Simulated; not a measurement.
CaYAl3O7 — 43Ca NMR of the central transition

Cell: a Materials Project structure (computed, not necessarily an observed phase), taken as it stands.

Space group Cmm2 (No. 35); a = 10.9566, b = 10.9892, c = 5.0981 Å.

```
site  Wyckoff  site symmetry       x       y       z
  Ca       4e            m..  0.5000  0.8389  0.4846
   Y       4d            .m.  0.1615  0.0000  0.5150
 Al5       4c            ..2  0.2500  0.2500  0.9991
 Al7       4e            m..  0.5000  0.6426  0.0438
 Al8       4d            .m.  0.3543  0.0000  0.9560
 O11       8f              1  0.6253  0.7120  0.2008
 O12       8f              1  0.2792  0.8771  0.7952
 O19       4e            m..  0.5000  0.6307  0.7013
 O20       4d            .m.  0.3472  0.0000  0.2973
 O23       2b            mm2  0.5000  0.0000  0.8167
 O24       2a            mm2  0.0000  0.0000  0.2051
```

One atom of each set is listed; the run and its k-mesh use a cell of 24 atoms with edges of 7.76, 7.76, 5.10 Å.

Level of theory: DFT, r2SCAN, plane waves and PAW, scalar-relativistic, 500 eV cutoff, Γ-centred 3×3×5 k-points, Fermi–Dirac smearing 0.02 eV.

43Ca has I = 7/2 and Q = -40.80 mb (Pyykkö 2018); at 16.4 T its Larmor frequency is ν₀ = 47.1 MHz. Only the quadrupole interaction is simulated: positions count from each site's isotropic chemical shift, and J coupling is left out, as are shift anisotropy and dipolar coupling, which fast spinning averages.

Simulated pattern of one Ca site (fast magic-angle spinning, Gaussian broadening 0.07 kHz):

(offset (kHz), height): (-1.713, 0), (-1.669, 1), (-1.625, 5), (-1.581, 8), (-1.537, 9), (-1.493, 9), (-1.449, 9), (-1.405, 9), (-1.361, 10), (-1.317, 10), (-1.273, 10), (-1.229, 14), (-1.185, 27), (-1.141, 38), (-1.097, 42), (-1.053, 46), (-1.009, 53), (-0.965, 70), (-0.921, 96), (-0.877, 92), (-0.833, 77), (-0.789, 69), (-0.745, 66), (-0.701, 65), (-0.657, 65), (-0.613, 66), (-0.569, 69), (-0.525, 74), (-0.481, 84), (-0.437, 100), (-0.393, 98), (-0.349, 80), (-0.305, 69), (-0.261, 63), (-0.217, 58), (-0.173, 54), (-0.129, 43), (-0.085, 18), (-0.041, 2), (0.003, 0)

Task: Which |C_Q| and η does the pattern imply?

Result: The pattern spans 1.53 kHz before broadening and its centre of gravity is at -0.665 kHz, which fixes P_Q; the places of the horns and steps fix η. That gives P_Q = 3.50 MHz, |C_Q| = 3.43 MHz and η = 0.35. The sign of C_Q can't be read from the pattern.

At this cell the principal stresses reach 5 GPa in size with r2SCAN, which can matter for small gradients. The largest force is 0.3 eV/Å, so the atoms aren't at the calculated equilibrium and relaxing them would move these values.

Time and hardware: the run behind this (24 atoms in its input) took 2 min of wall time on one thread of Arm Neoverse V1. Command: `dft run input.yaml --threads 1 --pin off --max-ram 2560MiB --backend cpu --events-out ev --progress --plain --runs-dir out`. The host was shared with other jobs. The program was a development build.
